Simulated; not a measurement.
# TiW (Cmmm): a series of runs, part 2 of 2

Earlier steps stand in the parts before.

## (3) Phonons, PBEsol

input.yaml reads:

```yaml
crystal:
  lattice:
    - [1.59372522, -2.2546343387, 0.0]
    - [1.59372522, 2.2546343387, 0.0]
    - [0.0, 0.0, 4.4681168022]
  atoms:
    - { symbol: W, position: [0.5, 0.5, 0.5] }
    - { symbol: Ti, position: [0.0, 0.0, 0.0] }
hamiltonian:
  xc: pbesol
  pseudopotentials: { kind: paw }
kpoints:
  mp_grid: { grid: [10, 10, 6] }
scf:
  occupations: { method: fermi_dirac, width: 0.05 }
phonons:
  method: dfpt
  qmesh: [2, 2, 2]
  temperatures: { t_max: 1000, t_step: 100 }
  qpath:
    path:
      - [[0.0, 0.0, 0.0], [0.3749150209, 0.3749150209, 0.0], [0.0, 0.5, 0.0], [0.0, 0.5, 0.5], [0.3749150209, 0.3749150209, 0.5], [0.0, 0.0, 0.5], [0.0, 0.0, 0.0], [-0.5, 0.5, 0.0], [-0.3749150209, 0.6250849791, 0.0], [-0.3749150209, 0.6250849791, 0.5], [-0.5, 0.5, 0.5], [-0.5, 0.5, 0.0]]
      - [[0.0, 0.0, 0.5], [-0.5, 0.5, 0.5]]
    npoints: 8
```

Potentials or basis: built-in PAW.

Launch:

```console
$ dft run input.yaml --threads 2 --pin off --max-ram 5632MiB --backend cpu --events-out ev --progress --plain --runs-dir out
```

The program printed:

```text
Warning: RAYON_NUM_THREADS=2 ignored (pool sized by the plan → 2); use --threads N
Engine: dft, aarch64-unknown-linux-gnu
Pseudopotentials: kind: paw
Pseudopotential: W, paw, valence charge 14, recommended cutoff 420 eV (normal), W.paw
Pseudopotential: Ti, paw, valence charge 12, recommended cutoff 420 eV (normal), Ti.paw
Functional definition: PBEsol
  exchange = pbesol_x
  correlation = pbesol_c
Crystal: 2 atoms, lattice volume = 32.110 Å³
Basis set: ecut = 420 eV, 633 PW (Γ), exchange–correlation on 40×40×60 points (8 copies of the dense FFT grid, shifted against one another)
Bands: 17, of which v1, the nominal top of the filled ones, is band 13 counted from 1 (12 counted from 0)
Symmetry: 8 space group operations
k-points: 124 of 600
Non-local potential: W, projectors of the file, l = 0: 3, l = 1: 2, l = 2: 2, l = 3: 1
Non-local potential: Ti, projectors of the file, l = 0: 3, l = 1: 2, l = 2: 3, l = 3: 1
PAW form: soft (Blöchl's): semilocal exchange-correlation on the pseudo side does not see the compensation charge
PAW frozen core: W, regenerated for the run's functional, and the local potential with it (the file was generated under x = pbe(κ = 0.804, μ = 0.2195149727645171), c = pbe(β = 0.06672455060314922))
PAW frozen core: Ti, regenerated for the run's functional, and the local potential with it (the file was generated under x = pbe(κ = 0.804, μ = 0.2195149727645171), c = pbe(β = 0.06672455060314922))
PAW one-centre angular grid: W, 590 points (default); XC on 64 Gauss nodes
PAW one-centre angular grid: Ti, 590 points (default); XC on 64 Gauss nodes
Initial density: superposition of atomic densities (neutral atoms: chi_scale 0, normalization atom), corrected by the library's trained network
Initial wavefunctions: pseudopotential atomic-orbital guess
Functional: x = pbesol(κ = 0.804, μ = 0.12345679012345678), c = pbesol(β = 0.046)
SCF iter   1: F=—  HF=-12730.521548 eV  |F-HF|=—  |Δ(HF+E_count)|=         —  Δρ=1.38e-2  dr2=1.35e-1  ethr=1.77e-3  ⟨swp⟩=4.9  Hψ=8749  notcnv=0
preconditioner: auto → none  [metal: Δε(μ)=0.011 eV  Ē_g=4.415 eV  σ=0.050 eV  W_gap=0.05  n_scr=6 (ndim 8)  ℏωp=20.7 eV  f_vac=0.000  D(μ)=2.69/eV (n_scr^D=30)  sad-step TF]
SCF iter   2: F=—  HF=-12730.516406 eV  |F-HF|=—  |Δ(HF+E_count)|=   5.14e-3  Δρ=1.05e-2  dr2=8.75e-2  ethr=5.21e-4  ⟨swp⟩=1.0  Hψ=3103  notcnv=0
[... 45 lines left out ...]
Entropy (-TS):   -0.024522 eV (-12.261 meV/atom)
Fermi energy:    17.790171 eV
--- Per-component energies (eV) ---
  E_band       = -236.433780
  E_kinetic    = 722.844329
  E_local      = -1391.732201  (includes V_loc(G=0)·N_el)
  E_nonlocal   = 13.074140
  E_hartree    = 538.662362
  E_xc         = -361.891747
  E_vxc        = -360.182656  (∫ρ·V_xc dr)
  E_paw        = -9458.681777  (= ΣΔE_a)
  E_vpaw       = -297.762180  (= ΣTr[D̂ρ^β])
  E_aug_tail   = 0.000052  (compensation charges beyond the density's cutoff)
  E_ewald      = -2793.120020
  E_core_change = 0.361176  (= ΣΔE_core)
  E_smearing   = -0.024522  (= −TS)
  E_closure    = 0.000000  (closes the sum)
  Σ components = -12730.508207   (vs F -12730.508207, Δ=0.00e0)
--- Band table (eV; the first three rows and the last of 124) ---
  k-point 0: bands = ["-55.4575", "-38.2598", "-19.7877", "-19.3566", "-19.1610", "-14.5299", "-14.3645", "-14.2760", "10.1504", "13.7382", "15.7750", "18.1237", "18.2657", "18.4568", "19.3122", "20.7087", "20.7594"]
  k-point 1: bands = ["-55.4575", "-38.2603", "-19.7770", "-19.3556", "-19.1609", "-14.5493", "-14.3669", "-14.2760", "10.3995", "13.7872", "15.8452", "18.1922", "18.3357", "18.3782", "18.6866", "20.5825", "20.7344"]
  k-point 2: bands = ["-55.4574", "-38.2612", "-19.7553", "-19.3536", "-19.1609", "-14.5884", "-14.3716", "-14.2759", "11.0161", "13.8011", "16.0068", "17.3758", "18.0746", "18.3286", "19.1154", "20.2341", "20.5500"]
  k-point 123: bands = ["-55.3496", "-38.1093", "-20.1896", "-19.7778", "-19.5620", "-14.9938", "-14.6663", "-14.4635", "13.8647", "15.0069", "16.0179", "16.6124", "18.0168", "18.9597", "19.0055", "19.6895", "22.2265"]
--- Phonons (Γ-DFPT): 6 representative perturbations + reference (Σ response iterations 18) ---
  ASR residual: 2.280e-4 → 0.000e0 eV/Å²; symmetrization residual: 1.562e-5 eV/Å²
  ASR residual per site (eV/Å²): 7.56e-5 2.28e-4
  Γ frequencies (cm⁻¹): 0.00 0.00 0.00 148.09 212.51 226.71
--- Phonons (arbitrary-q DFPT): 6 irreducible q on the 2×2×2 mesh ---
  q = [0.0000, 0.0000, 0.0000] (star 1, of the zone-centre solve; hermiticity 4.35e-6, symmetrization 2.03e-14): -0.00 0.00 0.00 148.09 212.51 226.71
  q = [0.0000, 0.0000, -0.5000] (star 1, 6 solved perturbations on 124 of 600 k-point pairs; hermiticity 5.01e-13, symmetrization 1.86e-13): 61.93 76.12 90.43 125.25 130.83 202.09
  q = [0.0000, -0.5000, 0.0000] (star 2, 6 solved perturbations on 208 of 600 k-point pairs; hermiticity 1.11e-7, symmetrization 3.09e-8): 116.77 118.51 125.07 154.20 154.59 250.90
  q = [0.0000, -0.5000, -0.5000] (star 2, 6 solved perturbations on 208 of 600 k-point pairs; hermiticity 1.38e-6, symmetrization 6.43e-15): 120.07 126.82 148.29 164.87 241.01 247.40
  q = [-0.5000, -0.5000, 0.0000] (star 1, 6 solved perturbations on 124 of 600 k-point pairs; hermiticity 1.92e-6, symmetrization 1.69e-14): 127.11 141.94 165.42 241.18 266.36 273.71
  q = [-0.5000, -0.5000, -0.5000] (star 1, 6 solved perturbations on 124 of 600 k-point pairs; hermiticity 2.98e-8, symmetrization 1.50e-8): 97.39 148.87 152.17 161.22 245.37 284.56
  sum rule: each row above includes the acoustic sum rule's correction from the zone centre's row sums; it moved no ω² by more than (1.14 cm⁻¹)²
  mesh force constants: q→R imaginary residual 5.74e-18; ASR residual 2.280e-4 → 0.000e0 eV/Å²; symmetrization residual 8.882e-16 eV/Å²
  interpolated dispersion: 98 rows × 6 modes
  density of states and harmonic sums: on the 24×24×14 q-mesh, interpolated from the force constants of a 2×2×2 supercell (no non-analytic term)
  largest difference from the sums on the solved wave vectors: F 6.50e-2 eV, S 9.72e-5 and C_V 3.22e-5 eV/K
  zero-point energy: 0.060368 eV/cell   skipped modes (ω ≤ 0): 6, of them read as no rigid motion or as one in doubt: 3 (7.440e-4 modes/cell left out, lowest -12.36 cm⁻¹)   left out of the sums: 1.86e-4 of the cell's modes: C_V's classical limit lies that fraction below 3 k_B per atom; for a crystal, a wire or a layer, F and S can be off by more, and a phonons.interpolated_qmesh denser along its periods is the remedy for the sampling
```

phdos.tsv:

```text
# omega_inv_cm	omega_thz	g_bin_mean(omega)[modes/inv_cm]
# format = dft-phdos/2
# interpolated_qmesh = 24 24 14
# force_constants_supercell = 2 2 2
# lo_to_splitting: not included (the non-analytic LO-TO correction is not applied to the interpolated dynamical matrix; polar crystals: no LO-TO splitting at GAMMA, and LO and other optical branches, acoustic branches and sound speeds, and with them the density of states and the thermodynamics, can be off between the wave vectors that the force constants were sampled on, most near GAMMA; a larger extent of the force constants narrows that region and is not shown to mend the acoustic slopes)
# g_bin_mean(omega): the modes in a bin one row spacing wide, centred on omega, divided by that spacing. A flat band (one whose frequency is the same at every q-point) is counted whole in the row whose bin holds it (on the edge of two bins, in the lower row). The modes of the run's own cell are the sum of g_bin_mean times the row spacing in inv_cm (a plain sum, not the trapezoid rule); for a one-atom cell on a GAMMA-only q-mesh every row is zero, so that sum is 0, not 3
-12.356914	-0.370451	6.332906e-8
-11.763079	-0.352648	1.209543e-6
-11.169245	-0.334846	3.030754e-6
-10.575410	-0.317043	5.093165e-6
-9.981576	-0.299240	7.396771e-6
-9.387741	-0.281437	9.941571e-6
[... 493 lines left out ...]
283.966498	8.513101	4.695030e-4
284.560332	8.530904	1.885929e-5
```

Wall time 2.4 min (2 threads of Arm Neoverse V1, shared host); peak memory 0.66 GiB.

Results:

```yaml
Free_energy: -12730.5082 eV
Band_gap_on_the_k_mesh: none (metal or under the smearing width)
Highest_phonon_frequency: 285 cm⁻¹
```

Phonon frequencies in cm⁻¹ (negative: imaginary):
```
                 q point              frequencies
   (0.000, 0.000, 0.000)        0 0 0 148 213 227
  (0.000, 0.000, -0.500)     62 76 90 125 131 202
  (0.000, -0.500, 0.000)  117 119 125 154 155 251
 (0.000, -0.500, -0.500)  120 127 148 165 241 247
 (-0.500, -0.500, 0.000)  127 142 165 241 266 274
(-0.500, -0.500, -0.500)   97 149 152 161 245 285
```

Caveat: the q mesh is small, so phonon branches between its points and thermal values are rough; the PAW data sets come from PBE, with cores solved anew for the run's functional, which leaves a small shift of forces and pressure.

## (4) Elastic constants, PBEsol

input.yaml reads:

```yaml
crystal:
  lattice:
    - [1.59372522, -2.2546343387, 0.0]
    - [1.59372522, 2.2546343387, 0.0]
    - [0.0, 0.0, 4.4681168022]
  atoms:
    - { symbol: W, position: [0.5, 0.5, 0.5] }
    - { symbol: Ti, position: [0.0, 0.0, 0.0] }
hamiltonian:
  xc: pbesol
  pseudopotentials: { kind: paw }
kpoints:
  mp_grid: { grid: [10, 10, 6] }
scf:
  occupations: { method: fermi_dirac, width: 0.05 }
output:
  forces: true
  stress: true
elastic:
  mode: clamped_ion
  stencil: two_point
```

Launch:

```console
$ dft run input.yaml --threads 2 --pin off --max-ram 5632MiB --backend cpu --events-out ev --progress --plain --runs-dir out
```

Wall time 33 s (2 threads of Arm Neoverse V1, shared host); peak memory 0.43 GiB.

Results (log left out):

| Item | Value |
| --- | --- |
| Free energy | -12730.5082 eV |
| Pressure | -5.2 GPa |
| Band gap on the k mesh | none (metal or under the smearing width) |
| Voigt bulk modulus | 189 GPa |

Stress tensor (GPa, compression positive):
```
-5.35  0.00  0.00
 0.00 -4.81  0.00
 0.00  0.00 -5.53
```

Levels at points of the mesh, in eV from the Fermi level:
| k point | band 11 | band 12 | band 13 | band 14 | band 15 | band 16 |
| --- | --- | --- | --- | --- | --- | --- |
| (0.00, 0.00, 0.00) | -2.02 | 0.33 | 0.48 | 0.67 | 1.52 | 2.92 |
| (0.00, 0.00, -0.50) | -1.69 | -0.87 | 0.14 | 0.44 | 2.38 | 2.40 |
| (0.00, -0.50, 0.00) | -1.84 | -1.38 | -0.65 | -0.06 | 2.67 | 2.71 |
| (0.00, -0.50, -0.50) | -1.94 | -0.95 | 1.35 | 1.46 | 2.88 | 3.00 |
| (-0.50, -0.50, 0.00) | -3.25 | -1.62 | 1.36 | 3.05 | 3.61 | 4.39 |
| (-0.50, -0.50, -0.50) | -1.77 | -1.18 | 0.23 | 1.17 | 1.22 | 1.90 |

Elastic tensor in Voigt notation (GPa, ions clamped, in the Cartesian axes of the cell as first typed):
```
283 156 127   0   0   0
157 301 142   0   0   0
127 142 269   0   0   0
  0   0   0  61   0   0
  0   0   0   0  30   0
  0   0   0   0   0  79
```

Caveat: the cell is more than 3 GPa from zero pressure, which shifts response properties; elastic constants of metals need much finer meshes, so these are rough; the PAW data sets come from PBE, with cores solved anew for the run's functional, which leaves a small shift of forces and pressure.

## (5) Overview

```tsv
task	spin	points for each segment of the path	q mesh	atoms under strain	gap on the mesh (eV)	pressure (GPa)
band structure	SOC, no magnetisation	14	-	-	none	-5.1
phonons	off	8	2 × 2 × 2	-	none	-
elastic constants	off	-	-	clamped	none	-5.2
```

Alike in all rows: level PBEsol; potentials or basis built-in PAW; cell as given; k mesh 10 × 10 × 6; cutoff (eV) 420; smearing fermi-dirac 0.05 eV.

Caveats: the PAW data sets come from PBE, with cores solved anew for the run's functional, which leaves a small shift of forces and pressure; the cell is more than 3 GPa from zero pressure, which shifts response properties (some runs); elastic constants of metals need much finer meshes, so these are rough (some runs).

Total energies depend on the potentials used, so only differences within one code and one set of settings carry meaning.
